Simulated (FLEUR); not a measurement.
# BIr (P-6m2) in FLEUR: further runs, part 2 of 2

FLEUR MaX-R8.1 (later development tree). Earlier steps stand in the parts before.

## (3) Equation of state, SCAN, 10.18 Å³/atom (volume scaled by 0.94)

Changes to inp.xml since step 2:

```diff
@@ -6,3 +6,3 @@
    <calculationSetup>
-      <cutoffs Kmax="4.86" Gmax="15.1" GmaxXC="15.1" numbands="0"/>
+      <cutoffs Kmax="5.0" Gmax="15.5" GmaxXC="15.5" numbands="0"/>
       <scfLoop itmax="80" minDistance="0.0001" maxIterBroyd="30" imix="Anderson" alpha="0.05" precondParam="0.0" spinf="2.0" sdNocoIR="T"/>
@@ -27,3 +27,3 @@
       <xi:include xmlns:xi="http://www.w3.org/2001/XInclude" href="sym.xml"> </xi:include>
-      <bulkLattice scale="1.0">
+      <bulkLattice scale="0.9795861087">
          <bravaisMatrix>
@@ -37,3 +37,3 @@
       <species name="Iridium (Ir)" element="Ir" atomicNumber="77">
-         <mtSphere radius="2.4" gridPoints="793" logIncrement="0.017"/>
+         <mtSphere radius="2.32" gridPoints="793" logIncrement="0.017"/>
          <atomicCutoffs lmax="10" lnonsphr="10"/>
@@ -55,3 +55,3 @@
       <species name="Boron (B)" element="B" atomicNumber="5">
-         <mtSphere radius="1.48" gridPoints="489" logIncrement="0.021"/>
+         <mtSphere radius="1.44" gridPoints="489" logIncrement="0.021"/>
          <atomicCutoffs lmax="8" lnonsphr="8"/>
```

Potentials or basis: all-electron, FLAPW.

Launch:

```bash
> inpgen -f crystal.txt -profile fastHighL
> # inp.xml edited to the form shown
> fleur_MPI
```

The log of the run:

```text
Welcome to FLEUR        (www.flapw.de)
      MaX-Release 8.1          (www.max-centre.eu)
 func_ids         267         263         267         263
 MetaGGA potential functional detected - V_tau will be computed
 Auxiliary Potential for radial basis: exchange=         117  correlation=         130
The functional 'SCAN exchange of Sun, Ruzsinszky, and Perdew' is an exchange functional, it belongs to the 'MGGA' family and is defined in the reference(s):
[1] J. Sun, A. Ruzsinszky, and J. P. Perdew.,  Phys. Rev. Lett. 115, 036402 (2015)
The functional 'SCAN correlation of Sun, Ruzsinszky, and Perdew' is a correlation functional, it belongs to the 'MGGA' family and is defined in the reference(s):
[1] J. Sun, A. Ruzsinszky, and J. P. Perdew.,  Phys. Rev. Lett. 115, 036402 (2015)
 Using same functional for VXC and EXC

 ========== k-point set info ==========
 Selected k-point list: default-1
 k-point list type: mesh
 10 x 10 x 10
 Number of k points: 84

 ------------Calculation Setup---------------------------
 Number of MPI-tasks      :            1
 Number of PE/node        :            1
 Number of OMP-threads    :            1
 Most efficient MPI parallelization for:
           1           2           3           4           6           7          12          14          21          28          42          84
 Additional eigenvalue parallelization possible
 Number of basis functions:          401
 Approximate size of matrices (H+S) per k-point:         0.005 GB
 --------------------------------------------------------
The functional 'Hammer, Hansen, and Norskov' is an exchange functional, it belongs to the 'GGA' family and is defined in the reference(s):
[1] B. Hammer, L. B. Hansen, and J. K. Nørskov.,  Phys. Rev. B 59, 7413 (1999)
The functional 'Perdew, Burke & Ernzerhof' is a correlation functional, it belongs to the 'GGA' family and is defined in the reference(s):
[1] J. P. Perdew, K. Burke, and M. Ernzerhof.,  Phys. Rev. Lett. 77, 3865 (1996)
[2] J. P. Perdew, K. Burke, and M. Ernzerhof.,  Phys. Rev. Lett. 78, 1396 (1997)
 Using same functional for VXC and EXC
 Using auxiliary GGA potential for the first iteration of MetaGGA calculation.
 Reset of history
 Reset of history
 Iteration:     1   Distance:      57.90169547 me/bohr^3
The functional 'Hammer, Hansen, and Norskov' is an exchange functional, it belongs to the 'GGA' family and is defined in the reference(s):
[1] B. Hammer, L. B. Hansen, and J. K. Nørskov.,  Phys. Rev. B 59, 7413 (1999)
The functional 'Perdew, Burke & Ernzerhof' is a correlation functional, it belongs to the 'GGA' family and is defined in the reference(s):
[1] J. P. Perdew, K. Burke, and M. Ernzerhof.,  Phys. Rev. Lett. 77, 3865 (1996)
[2] J. P. Perdew, K. Burke, and M. Ernzerhof.,  Phys. Rev. Lett. 78, 1396 (1997)
 Using same functional for VXC and EXC
 Iteration:     2   Distance:      54.71102115 me/bohr^3
The functional 'Hammer, Hansen, and Norskov' is an exchange functional, it belongs to the 'GGA' family and is defined in the reference(s):
[1] B. Hammer, L. B. Hansen, and J. K. Nørskov.,  Phys. Rev. B 59, 7413 (1999)
The functional 'Perdew, Burke & Ernzerhof' is a correlation functional, it belongs to the 'GGA' family and is defined in the reference(s):
[1] J. P. Perdew, K. Burke, and M. Ernzerhof.,  Phys. Rev. Lett. 77, 3865 (1996)
[2] J. P. Perdew, K. Burke, and M. Ernzerhof.,  Phys. Rev. Lett. 78, 1396 (1997)
 Using same functional for VXC and EXC
 Iteration:     3   Distance:      51.87667737 me/bohr^3
The functional 'Hammer, Hansen, and Norskov' is an exchange functional, it belongs to the 'GGA' family and is defined in the reference(s):
[1] B. Hammer, L. B. Hansen, and J. K. Nørskov.,  Phys. Rev. B 59, 7413 (1999)
The functional 'Perdew, Burke & Ernzerhof' is a correlation functional, it belongs to the 'GGA' family and is defined in the reference(s):
[1] J. P. Perdew, K. Burke, and M. Ernzerhof.,  Phys. Rev. Lett. 77, 3865 (1996)
[2] J. P. Perdew, K. Burke, and M. Ernzerhof.,  Phys. Rev. Lett. 78, 1396 (1997)
 Using same functional for VXC and EXC
 Iteration:     4   Distance:      13.50483757 me/bohr^3
The functional 'Hammer, Hansen, and Norskov' is an exchange functional, it belongs to the 'GGA' family and is defined in the reference(s):
[1] B. Hammer, L. B. Hansen, and J. K. Nørskov.,  Phys. Rev. B 59, 7413 (1999)
The functional 'Perdew, Burke & Ernzerhof' is a correlation functional, it belongs to the 'GGA' family and is defined in the reference(s):
[1] J. P. Perdew, K. Burke, and M. Ernzerhof.,  Phys. Rev. Lett. 77, 3865 (1996)
[2] J. P. Perdew, K. Burke, and M. Ernzerhof.,  Phys. Rev. Lett. 78, 1396 (1997)
 Using same functional for VXC and EXC
 Iteration:     5   Distance:       4.07034012 me/bohr^3
The functional 'Hammer, Hansen, and Norskov' is an exchange functional, it belongs to the 'GGA' family and is defined in the reference(s):
[1] B. Hammer, L. B. Hansen, and J. K. Nørskov.,  Phys. Rev. B 59, 7413 (1999)
The functional 'Perdew, Burke & Ernzerhof' is a correlation functional, it belongs to the 'GGA' family and is defined in the reference(s):
[1] J. P. Perdew, K. Burke, and M. Ernzerhof.,  Phys. Rev. Lett. 77, 3865 (1996)
[2] J. P. Perdew, K. Burke, and M. Ernzerhof.,  Phys. Rev. Lett. 78, 1396 (1997)
 Using same functional for VXC and EXC
 Iteration:     6   Distance:       1.87691709 me/bohr^3
The functional 'Hammer, Hansen, and Norskov' is an exchange functional, it belongs to the 'GGA' family and is defined in the reference(s):
[1] B. Hammer, L. B. Hansen, and J. K. Nørskov.,  Phys. Rev. B 59, 7413 (1999)
The functional 'Perdew, Burke & Ernzerhof' is a correlation functional, it belongs to the 'GGA' family and is defined in the reference(s):
[1] J. P. Perdew, K. Burke, and M. Ernzerhof.,  Phys. Rev. Lett. 77, 3865 (1996)
[2] J. P. Perdew, K. Burke, and M. Ernzerhof.,  Phys. Rev. Lett. 78, 1396 (1997)
 Using same functional for VXC and EXC
 Iteration:     7   Distance:       0.42792503 me/bohr^3
The functional 'Hammer, Hansen, and Norskov' is an exchange functional, it belongs to the 'GGA' family and is defined in the reference(s):
[1] B. Hammer, L. B. Hansen, and J. K. Nørskov.,  Phys. Rev. B 59, 7413 (1999)
The functional 'Perdew, Burke & Ernzerhof' is a correlation functional, it belongs to the 'GGA' family and is defined in the reference(s):
[1] J. P. Perdew, K. Burke, and M. Ernzerhof.,  Phys. Rev. Lett. 77, 3865 (1996)
[2] J. P. Perdew, K. Burke, and M. Ernzerhof.,  Phys. Rev. Lett. 78, 1396 (1997)
 Using same functional for VXC and EXC
 Iteration:     8   Distance:       0.39374239 me/bohr^3
The functional 'Hammer, Hansen, and Norskov' is an exchange functional, it belongs to the 'GGA' family and is defined in the reference(s):
[1] B. Hammer, L. B. Hansen, and J. K. Nørskov.,  Phys. Rev. B 59, 7413 (1999)
The functional 'Perdew, Burke & Ernzerhof' is a correlation functional, it belongs to the 'GGA' family and is defined in the reference(s):
[1] J. P. Perdew, K. Burke, and M. Ernzerhof.,  Phys. Rev. Lett. 77, 3865 (1996)
[2] J. P. Perdew, K. Burke, and M. Ernzerhof.,  Phys. Rev. Lett. 78, 1396 (1997)
 Using same functional for VXC and EXC
 Iteration:     9   Distance:       0.07783490 me/bohr^3
[... 8 lines left out ...]
[1] B. Hammer, L. B. Hansen, and J. K. Nørskov.,  Phys. Rev. B 59, 7413 (1999)
The functional 'Perdew, Burke & Ernzerhof' is a correlation functional, it belongs to the 'GGA' family and is defined in the reference(s):
[1] J. P. Perdew, K. Burke, and M. Ernzerhof.,  Phys. Rev. Lett. 77, 3865 (1996)
[2] J. P. Perdew, K. Burke, and M. Ernzerhof.,  Phys. Rev. Lett. 78, 1396 (1997)
 Using same functional for VXC and EXC
 Iteration:    11   Distance:       0.01666475 me/bohr^3
The functional 'Hammer, Hansen, and Norskov' is an exchange functional, it belongs to the 'GGA' family and is defined in the reference(s):
[1] B. Hammer, L. B. Hansen, and J. K. Nørskov.,  Phys. Rev. B 59, 7413 (1999)
The functional 'Perdew, Burke & Ernzerhof' is a correlation functional, it belongs to the 'GGA' family and is defined in the reference(s):
[1] J. P. Perdew, K. Burke, and M. Ernzerhof.,  Phys. Rev. Lett. 77, 3865 (1996)
[2] J. P. Perdew, K. Burke, and M. Ernzerhof.,  Phys. Rev. Lett. 78, 1396 (1997)
 Using same functional for VXC and EXC
 Iteration:    12   Distance:       0.00384867 me/bohr^3
The functional 'Hammer, Hansen, and Norskov' is an exchange functional, it belongs to the 'GGA' family and is defined in the reference(s):
[1] B. Hammer, L. B. Hansen, and J. K. Nørskov.,  Phys. Rev. B 59, 7413 (1999)
The functional 'Perdew, Burke & Ernzerhof' is a correlation functional, it belongs to the 'GGA' family and is defined in the reference(s):
[1] J. P. Perdew, K. Burke, and M. Ernzerhof.,  Phys. Rev. Lett. 77, 3865 (1996)
[2] J. P. Perdew, K. Burke, and M. Ernzerhof.,  Phys. Rev. Lett. 78, 1396 (1997)
 Using same functional for VXC and EXC
 Iteration:    13   Distance:       0.00199094 me/bohr^3
The functional 'Hammer, Hansen, and Norskov' is an exchange functional, it belongs to the 'GGA' family and is defined in the reference(s):
[1] B. Hammer, L. B. Hansen, and J. K. Nørskov.,  Phys. Rev. B 59, 7413 (1999)
The functional 'Perdew, Burke & Ernzerhof' is a correlation functional, it belongs to the 'GGA' family and is defined in the reference(s):
[1] J. P. Perdew, K. Burke, and M. Ernzerhof.,  Phys. Rev. Lett. 77, 3865 (1996)
[2] J. P. Perdew, K. Burke, and M. Ernzerhof.,  Phys. Rev. Lett. 78, 1396 (1997)
 Using same functional for VXC and EXC
 Iteration:    14   Distance:       0.00031111 me/bohr^3
The functional 'Hammer, Hansen, and Norskov' is an exchange functional, it belongs to the 'GGA' family and is defined in the reference(s):
[1] B. Hammer, L. B. Hansen, and J. K. Nørskov.,  Phys. Rev. B 59, 7413 (1999)
The functional 'Perdew, Burke & Ernzerhof' is a correlation functional, it belongs to the 'GGA' family and is defined in the reference(s):
[1] J. P. Perdew, K. Burke, and M. Ernzerhof.,  Phys. Rev. Lett. 77, 3865 (1996)
[2] J. P. Perdew, K. Burke, and M. Ernzerhof.,  Phys. Rev. Lett. 78, 1396 (1997)
 Using same functional for VXC and EXC
 Iteration:    15   Distance:       0.00031217 me/bohr^3
The functional 'Hammer, Hansen, and Norskov' is an exchange functional, it belongs to the 'GGA' family and is defined in the reference(s):
[1] B. Hammer, L. B. Hansen, and J. K. Nørskov.,  Phys. Rev. B 59, 7413 (1999)
The functional 'Perdew, Burke & Ernzerhof' is a correlation functional, it belongs to the 'GGA' family and is defined in the reference(s):
[1] J. P. Perdew, K. Burke, and M. Ernzerhof.,  Phys. Rev. Lett. 77, 3865 (1996)
[2] J. P. Perdew, K. Burke, and M. Ernzerhof.,  Phys. Rev. Lett. 78, 1396 (1997)
 Using same functional for VXC and EXC
 Iteration:    16   Distance:       0.00005825 me/bohr^3

 ********************************************************************
 Run finished successfully
 Stop message:
   all done
 ********************************************************************
```

Wall time 2.3 min (1 thread of Intel Xeon at 2.70GHz, shared host); peak memory 0.11 GiB.

Results:

```
Free energy                                           : -486601.5921 eV
Band gap on the k mesh                                : none (metal or under the smearing width)
Valence electrons inside the program's atomic spheres : Ir 29.06; B 1.14 (radii Ir 2.32, B 1.44 bohr)
```

Caveat: the meta-GGA is that of a development version, with a GGA for the radial functions and cores and without core tails.

## (4) Equation of state, SCAN, 10.40 Å³/atom (volume scaled by 0.96)

Changes to inp.xml since step 3:

```diff
@@ -27,3 +27,3 @@
       <xi:include xmlns:xi="http://www.w3.org/2001/XInclude" href="sym.xml"> </xi:include>
-      <bulkLattice scale="0.9795861087">
+      <bulkLattice scale="0.9864848297">
          <bravaisMatrix>
```

Launch:

```bash
> inpgen -f crystal.txt -profile fastHighL
> # inp.xml edited to the form shown
> fleur_MPI
```

Wall time 1.9 min (1 thread of Intel Xeon at 2.70GHz, shared host); peak memory 0.11 GiB.

It converged, with:

```yaml
Free_energy: -486601.6198 eV
Band_gap_on_the_k_mesh: none (metal or under the smearing width)
Valence_electrons_inside_the_program's_atomic_spheres: Ir 29.02; B 1.12 (radii Ir 2.32, B 1.44 bohr)
```

Caveat: the meta-GGA is that of a development version, with a GGA for the radial functions and cores and without core tails.

## (5) Equation of state, SCAN, 10.83 Å³/atom

Changes to inp.xml since step 4:

```diff
@@ -27,3 +27,3 @@
       <xi:include xmlns:xi="http://www.w3.org/2001/XInclude" href="sym.xml"> </xi:include>
-      <bulkLattice scale="0.9864848297">
+      <bulkLattice scale="1.0000000000">
          <bravaisMatrix>
```

Launch:

```bash
> inpgen -f crystal.txt -profile fastHighL
> # inp.xml edited to the form shown
> fleur_MPI
```

It took 2.6 min on 1 thread of Intel Xeon at 2.70GHz, shared host; peak memory 0.11 GiB.

The run converged. Its results:

| Item | Value |
| --- | --- |
| Free energy | -486601.6142 eV |
| Band gap on the k mesh | none (metal or under the smearing width) |
| Valence electrons inside the program's atomic spheres | Ir 28.95; B 1.09 (radii Ir 2.32, B 1.44 bohr) |

Caveat: the meta-GGA is that of a development version, with a GGA for the radial functions and cores and without core tails.

## (6) Equation of state, SCAN, 11.26 Å³/atom (volume scaled by 1.04)

Changes to inp.xml since step 5:

```diff
@@ -27,3 +27,3 @@
       <xi:include xmlns:xi="http://www.w3.org/2001/XInclude" href="sym.xml"> </xi:include>
-      <bulkLattice scale="1.0000000000">
+      <bulkLattice scale="1.0131594038">
          <bravaisMatrix>
```

Potentials or basis: all-electron, FLAPW.

Launch:

```bash
> inpgen -f crystal.txt -profile fastHighL
> # inp.xml edited to the form shown
> fleur_MPI
```

Run time: 2.5 min. Hardware: 1 thread of Intel Xeon at 2.70GHz, shared host; peak memory 0.11 GiB.

Results (log left out):

```
Free energy                                           : -486601.5411 eV
Band gap on the k mesh                                : none (metal or under the smearing width)
Valence electrons inside the program's atomic spheres : Ir 28.88; B 1.06 (radii Ir 2.32, B 1.44 bohr)
```

Caveat: the meta-GGA is that of a development version, with a GGA for the radial functions and cores and without core tails.

## (7) Equation of state, SCAN, 11.48 Å³/atom (volume scaled by 1.06)

Changes to inp.xml since step 6:

```diff
@@ -27,3 +27,3 @@
       <xi:include xmlns:xi="http://www.w3.org/2001/XInclude" href="sym.xml"> </xi:include>
-      <bulkLattice scale="1.0131594038">
+      <bulkLattice scale="1.0196128224">
          <bravaisMatrix>
```

Launch:

```bash
> inpgen -f crystal.txt -profile fastHighL
> # inp.xml edited to the form shown
> fleur_MPI
```

Run time: 2.2 min. Hardware: 1 thread of Intel Xeon at 2.70GHz, shared host; peak memory 0.11 GiB.

It converged, with:

```
Free energy                                           : -486601.4837 eV
Band gap on the k mesh                                : none (metal or under the smearing width)
Valence electrons inside the program's atomic spheres : Ir 28.85; B 1.04 (radii Ir 2.32, B 1.44 bohr)
```

Caveat: the meta-GGA is that of a development version, with a GGA for the radial functions and cores and without core tails.

## (8) Equation of state, SCAN

No new run: the results of the series are fitted here.

What came out:

```yaml
Equilibrium_volume: 10.58 Å³/atom
Bulk_modulus_at_fixed_shape_and_positions: 346 GPa
```

Energy against volume, from the lowest point:
```tsv
volume (Å³/atom)	energy (meV/atom)
10.182	13.83
10.398	0.00
10.832	2.82
11.265	39.34
11.481	68.06
```

Caveat: the meta-GGA is that of a development version, with a GGA for the radial functions and cores and without core tails; the cell was scaled at fixed shape and fractional positions, which overstates the stiffness of a crystal with free parameters, most of all of layers and chains. Spin-orbit coupling is left out, which matters for the levels of Ir.
